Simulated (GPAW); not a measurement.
# SnPt3 (Pm-3m) in GPAW: further runs, part 3 of 3

GPAW 26.7.0. The steps go on from the part before.

**6. Relaxation of cell and atoms, PBEsol+D4**

run.py reads:

```python
from ase import Atoms
from ase.calculators.mixing import SumCalculator
from ase.filters import FrechetCellFilter
from ase.io import write
from ase.optimize import BFGS
from dftd4.ase import DFTD4
from gpaw import GPAW, PW, setup_paths

setup_paths.insert(0, '.')

atoms = Atoms(['Pt', 'Pt', 'Pt', 'Sn'],
              cell=[[4.0, 0.0, 0.0],
                    [0.0, 4.0, 0.0],
                    [0.0, 0.0, 4.0]],
              scaled_positions=[[0.5, 0.5, 0.0],
                                [0.5, 0.0, 0.5],
                                [0.0, 0.5, 0.5],
                                [0.0, 0.0, 0.0]],
              pbc=True)

calc = GPAW(mode=PW(600),
            xc='PBEsol',
            kpts={'size': (6, 6, 6), 'gamma': True},
            occupations={'name': 'fermi-dirac', 'width': 0.05},
            nbands=52,
            convergence={'density': 1e-05, 'forces': 0.0001},
            maxiter=150,
            txt='gpaw.txt')
atoms.calc = SumCalculator([calc, DFTD4(method='pbesol')])
opt = BFGS(FrechetCellFilter(atoms), trajectory='relax.traj', logfile='-')
done = opt.run(fmax=0.02, steps=60)
calc.write('gs.gpw')
write('result.traj', atoms)
print('Converged:', done)
print('Cell:', atoms.cell.cellpar().round(4))
print('Volume:', round(atoms.get_volume(), 4))
print(atoms.get_scaled_positions().round(5))
```

Potentials or basis: PAW data sets generated in the run's folder for this functional, pw.

Command:

```console
$ gpaw-setup -f PBEsol Pt Sn
$ OMP_NUM_THREADS=1 python run.py
```

gpaw.txt:

```text
__  _  _
 | _ |_)|_||  |
 |__||  | ||/\| - 26.7.0

Input parameters:
  mode=PW(ecut=600.0),
  convergence={'density': 1e-05, 'forces': 0.0001},
  kpts=MonkhorstPack(size=(6, 6, 6), gamma=True),
  maxiter=150,
  nbands=52,
  occupations=Occupations(name='fermi-dirac', width=0.05),
  xc=XC(name='PBEsol')

Diagonalizing LCAO Hamiltonian
Converting LCAO to pw mode
   .---------.
  /|         |
 * |         |
 |Pt         |
 | |  Pt     |
 | .---------.
 |/    Pt   /
 Sn--------*

Atoms  # Å, Bohr magnetons
|   | symbol |        x |        y |        z |    initial magnetic moments |
|---|--------|----------|----------|----------|-----------------------------|
| 0 |     Pt | 2.000000 | 2.000000 | 0.000000 | ( 0.0000,  0.0000,  0.0000) |
| 1 |     Pt | 2.000000 | 0.000000 | 2.000000 | ( 0.0000,  0.0000,  0.0000) |
| 2 |     Pt | 0.000000 | 2.000000 | 2.000000 | ( 0.0000,  0.0000,  0.0000) |
| 3 |     Sn | 0.000000 | 0.000000 | 0.000000 | ( 0.0000,  0.0000,  0.0000) |

Unit cell  # Å
| periodic |        x |        y |        z |  lengths |    angles |
|----------|----------|----------|----------|----------|-----------|
|      yes | 4.000000 | 0.000000 | 0.000000 | 4.000000 | 90.000000 |
|      yes | 0.000000 | 4.000000 | 0.000000 | 4.000000 | 90.000000 |
|      yes | 0.000000 | 0.000000 | 4.000000 | 4.000000 | 90.000000 |

Number of symmetries: 48
Symmetry operations  # r_c * U_cc + t_c -> r_c
|    | kind |            matrix            |
|----|------|------------------------------|
|  0 |  E   |  1, 0, 0,  0, 1, 0,  0, 0, 1 |
|  1 |  σ   |  1, 0, 0,  0, 1, 0,  0, 0,-1 |
|  2 |  σ   |  1, 0, 0,  0, 0, 1,  0, 1, 0 |
|  3 |  C4  |  1, 0, 0,  0, 0, 1,  0,-1, 0 |
|  4 |  C4  |  1, 0, 0,  0, 0,-1,  0, 1, 0 |
|  5 |  σ   |  1, 0, 0,  0, 0,-1,  0,-1, 0 |
|  6 |  σ   |  1, 0, 0,  0,-1, 0,  0, 0, 1 |
|  7 |  C2  |  1, 0, 0,  0,-1, 0,  0, 0,-1 |
|  8 |  σ   |  0, 1, 0,  1, 0, 0,  0, 0, 1 |
[... 174 lines left out ...]
SCF iterations
|iter     | |      energy | eigst |  dens |force |
|---------|-|-------------|-------|-------|------|
|iter:   1| |  -28.884340 | +0.55 |       |      |
|iter:   2| |  -28.953641 | -1.62 | -1.31 |      |
|iter:   3| |-390144.061240 | +5.26 | -1.29 |      |
|iter:   4| |  -19.296435 | +2.91 | +1.22 |      |
|iter:   5| |  -25.326301 | +1.39 | -0.84 |      |
|iter:   6| |  -28.021174 | -0.72 | -1.44 |      |
|iter:   7| |  -27.991037 | -2.46 | -2.03 |      |
|iter:   8| |  -27.935662 | -3.00 | -2.22 |      |
[... 102 lines left out ...]
|  5 |  σ   |  1, 0, 0,  0, 0,-1,  0,-1, 0 |
|  6 |  σ   |  1, 0, 0,  0,-1, 0,  0, 0, 1 |
|  7 |  C2  |  1, 0, 0,  0,-1, 0,  0, 0,-1 |
|  8 |  σ   |  0, 1, 0,  1, 0, 0,  0, 0, 1 |
[... 231 lines left out ...]
Stress tensor  # eV/Ang^3
|         x |         y |         z |
|-----------|-----------|-----------|
| -0.009486 |  0.000000 |  0.000000 |
|  0.000000 | -0.009486 |  0.000000 |
|  0.000000 |  0.000000 | -0.009486 |

Forces  # eV/Ang
|        x |        y |       z |
|----------|----------|---------|
|  0.00000 |  0.00000 | 0.00000 |  # Pt   0
|  0.00000 | -0.00000 | 0.00000 |  # Pt   1
| -0.00000 |  0.00000 | 0.00000 |  # Pt   2
|  0.00000 |  0.00000 | 0.00000 |  # Sn   3

Interpolating wave functions to new cell

         Pt
            Pt
              Pt
       Sn

Atoms  # Å, Bohr magnetons
|   | symbol |        x |         y |         z |    initial magnetic moments |
|---|--------|----------|-----------|-----------|-----------------------------|
| 0 |     Pt | 1.991243 |  1.991243 | -0.000000 | ( 0.0000,  0.0000,  0.0000) |
| 1 |     Pt | 1.991243 | -0.000000 |  1.991243 | ( 0.0000,  0.0000,  0.0000) |
| 2 |     Pt | 0.000000 |  1.991243 |  1.991243 | ( 0.0000,  0.0000,  0.0000) |
| 3 |     Sn | 0.000000 | -0.000000 |  0.000000 | ( 0.0000,  0.0000,  0.0000) |

Unit cell  # Å
| periodic |         x |         y |         z |  lengths |    angles |
|----------|-----------|-----------|-----------|----------|-----------|
|      yes |  3.982487 | -0.000000 | -0.000000 | 3.982487 | 90.000000 |
|      yes | -0.000000 |  3.982487 | -0.000000 | 3.982487 | 90.000000 |
|      yes | -0.000000 | -0.000000 |  3.982487 | 3.982487 | 90.000000 |

Number of symmetries: 48
Symmetry operations  # r_c * U_cc + t_c -> r_c
|    | kind |            matrix            |
|----|------|------------------------------|
|  0 |  E   |  1, 0, 0,  0, 1, 0,  0, 0, 1 |
|  1 |  σ   |  1, 0, 0,  0, 1, 0,  0, 0,-1 |
|  2 |  σ   |  1, 0, 0,  0, 0, 1,  0, 1, 0 |
|  3 |  C4  |  1, 0, 0,  0, 0, 1,  0,-1, 0 |
|  4 |  C4  |  1, 0, 0,  0, 0,-1,  0, 1, 0 |
|  5 |  σ   |  1, 0, 0,  0, 0,-1,  0,-1, 0 |
|  6 |  σ   |  1, 0, 0,  0,-1, 0,  0, 0, 1 |
|  7 |  C2  |  1, 0, 0,  0,-1, 0,  0, 0,-1 |
|  8 |  σ   |  0, 1, 0,  1, 0, 0,  0, 0, 1 |
[... 174 lines left out ...]
SCF iterations
|iter     | |      energy | eigst |  dens |force |
|---------|-|-------------|-------|-------|------|
|iter:   1| |  -27.985457 | -2.18 |       |      |
|iter:   2| |  -27.981275 | -4.59 | -2.19 |      |
|iter:   3| |  -27.969426c| -3.88 | -2.25 |      |
|iter:   4| |  -27.969481c| -5.01 | -2.96 |      |
|iter:   5| |  -27.969685c| -5.23 | -3.31 |      |
|iter:   6| |  -27.969718c| -5.81 | -3.73 |      |
|iter:   7| |  -27.969719c| -7.55c| -4.60 |      |
|iter:   8| |  -27.969719c| -7.73c| -5.00c|      |
|iter:   9| |  -27.969719c| -8.22c| -6.07c|-24.19c|

Converged in 9 steps
Energy contributions relative to reference atoms: (reference = -1668642.676349)
[... 43 lines left out ...]
Stress tensor  # eV/Ang^3
|         x |         y |         z |
|-----------|-----------|-----------|
| -0.024499 |  0.000000 |  0.000000 |
|  0.000000 | -0.024499 | -0.000000 |
|  0.000000 | -0.000000 | -0.024499 |

Forces  # eV/Ang
|        x |        y |        z |
|----------|----------|----------|
| -0.00000 |  0.00000 | -0.00000 |  # Pt   0
| -0.00000 | -0.00000 |  0.00000 |  # Pt   1
| -0.00000 |  0.00000 | -0.00000 |  # Pt   2
|  0.00000 | -0.00000 |  0.00000 |  # Sn   3

# Writing to gs.gpw (mode='')
```

Run time: 60 s. Hardware: 1 thread of AMD EPYC 9R45 (Zen 5), shared host; peak memory 0.26 GiB.

Results:

* Free energy: -29.6659 eV
* Relaxed volume: 15.79 Å³/atom
* Relaxed cell: a = 3.982 Å, b = 3.982 Å, c = 3.982 Å, α = 90.00°, β = 90.00°, γ = 90.00°
* Space group after relaxing (to 0.05 Å): Pm-3m (No. 221)
* Energy gained by relaxing: 2.0 meV/atom
* Ionic steps: 3
* Pressure after relaxing: 0.1 GPa
* Band gap on the k mesh: none (metal or under the smearing width)
* Dispersion energy per atom: -0.423 eV

Step by step:
```
step  energy change (eV)  largest force (eV/Å)  pressure (GPa)  volume (Å³)
   1              0.0000                0.0000           -3.01        64.00
   2             -0.0034                0.0000           -2.28        63.79
   3             -0.0078                0.0000            0.06        63.16
```

Final structure:
```yaml
crystal:
  lattice:
    - [3.98249, 0.00000, 0.00000]
    - [0.00000, 3.98249, 0.00000]
    - [0.00000, 0.00000, 3.98249]
  atoms:
    - { symbol: Pt, position: [0.50000, 0.50000, 0.00000] }
    - { symbol: Pt, position: [0.50000, 0.00000, 0.50000] }
    - { symbol: Pt, position: [0.00000, 0.50000, 0.50000] }
    - { symbol: Sn, position: [0.00000, 0.00000, 0.00000] }
```

Levels at points of the mesh, in eV from the Fermi level:
| k point | band 27 | band 28 | band 29 | band 30 | band 31 | band 32 | band 33 | band 34 | band 35 | band 36 |
| --- | --- | --- | --- | --- | --- | --- | --- | --- | --- | --- |
| (0.00, 0.00, 0.00) | -1.39 | -1.33 | -1.33 | -0.50 | 0.06 | 0.06 | 0.06 | 3.04 | 6.36 | 6.36 |
| (0.50, 0.00, 0.00) | -2.61 | -2.61 | -2.48 | -1.23 | 0.06 | 1.89 | 3.88 | 3.88 | 5.33 | 5.33 |
| (0.50, 0.50, 0.00) | -2.88 | -2.70 | -2.20 | -2.03 | -1.66 | 0.86 | 0.86 | 5.11 | 6.72 | 7.70 |
| (0.50, 0.50, 0.50) | -2.74 | -2.20 | -2.20 | -0.88 | -0.41 | -0.41 | -0.41 | 0.92 | 3.69 | 3.69 |

Caveat: the real-space grid changes only in steps as the cell moves; pairwise dispersion overbinds metals, which lowers pressure and volume. Spin-orbit coupling is left out, which matters for the levels of Pt.

**7. Summary**

```tsv
level	gap on the mesh (eV)	pressure (GPa)	relaxed volume (Å³/atom)
PBEsol	none	0.0	16.05
PBEsol+D3	none	0.0	15.59
PBEsol+D3(BJ)	none	0.0	15.58
PBEsol+D3(BJ)+ATM	none	0.1	15.69
PBEsol+D4	none	0.1	15.79
```

Alike in all rows: task relaxation of cell and atoms; potentials or basis PAW data sets generated in the run's folder for this functional, pw; no spin polarisation; cell relaxed; k mesh 6 × 6 × 6; cutoff (eV) 600; smearing fermi-dirac 0.05 eV.

Caveats: the real-space grid changes only in steps as the cell moves; pairwise dispersion overbinds metals, which lowers pressure and volume (some runs).

Absolute energies hang on the potentials; compare differences alone.
